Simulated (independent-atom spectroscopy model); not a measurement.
# Ba₂GeSe₄: electron backscattering and penetration

Material: Ba₂GeSe₄, density 5.12 g/cm³ (from a cell in the Crystallography Open Database). Monte Carlo simulation with 6000 electron tracks, free-atom Dirac elastic cross sections and the Joy-Luo stopping power; no straggling, secondaries or channelling.

Beam tilt 30° from the normal.

```
beam (keV)  backscatter coefficient  mean exit energy / beam energy  depth holding 99 % of tracks (nm)  median deposition depth (nm)  radius holding 90 % of exits (nm)
         5                     0.40                            0.72                                200                            58                                110
        15                     0.42                            0.74                               1200                           330                                640
        20                     0.42                            0.74                               1800                           540                               1000
```

Run: 1.3 s of CPU time on 1 thread of Intel(R) Xeon(R) Processor @ 2.60GHz (shared host), peak memory 0.87 GiB.
